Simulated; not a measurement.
# VRu under pressure: fit and missing row

VRu, Pm-3m, a = 2.971 Å. The structure is a COD entry; whether it is the stable form wasn't checked. The program: PBEsol, PAW, 420 eV, Γ-centred 14×14×14 mesh on 2 atoms, Gaussian smearing 0.10 eV; collinear spin, largest moment 0.3 μB. Cell and atoms are relaxed at each pressure, and no other structure is tried, so the rows at high pressure may lie past a change of phase.

| V (Å³/atom) | P (GPa) |
| --- | --- |
| 10.644 | 89.99 |
| ? | 50.00 |
| 12.139 | 25.00 |
| 12.593 | 12.00 |
| 12.925 | 4.04 |
| 13.067 | 0.99 |
| 13.115 | 0.00 |
| 13.165 | -1.01 |

Problem. Take V0 = 13.115 Å³/atom, fit the third-order Birch–Murnaghan form to the other rows, and predict the missing volume.

Solution. With the Eulerian strain f = ½[(V0/V)^(2/3) − 1] and y = P/[3f(1 + 2f)^(5/2)], the form is the line y = B0 + 1.5 B0 (B0′ − 4) f. Rows (f, y): 0.07466, 283.7; 0.02645, 277.0; 0.01372, 272.5; 0.00489, 268.8; 0.00122, 268.8; -0.00127, 266.8. Means f = 0.01995, y = 272.93; Σ(Δf)² = 0.004102, ΣΔfΔy = 0.8880; the slope is their ratio. y = 268.6 + 216.5 f GPa, so B0 = 268.6 GPa and B0′ = 4 + 2 × (216.5)/(3 × 268.6) = 4.54. P = 50.00 GPa is met at f = 0.04760 (y = 278.91), so V = V0 (1 + 2f)^(−3/2) = 11.443 Å³/atom. The run gave 11.450 Å³/atom, so the fit is 0.007 Å³/atom too low, within twice the rms miss on the fitted rows (0.004 Å³/atom). Note that the largest moment runs from 0.00 to 0.32 μB along the series. With a term in f² added B0′ becomes 5.05, so this figure hangs on the form.

The largest moment runs from 0.00 to 0.32 μB along the series, so B0 and B0′ hold the change of the moment too.

The mesh isn't the same in all rows (14×14×14, 16×16×16).

Timing: 8 of the runs behind this (inputs of 2 atoms) took 19 to 65 s of wall time each (median 41 s), on one thread of Arm Neoverse V1. For example: PBEsol cell relaxation, 65 s. Launch command: `dft run input.yaml --threads 1 --pin off --max-ram 2560MiB --backend cpu --events-out ev --progress --plain --runs-dir out`. The hosts were shared with other jobs. The program was a development build.
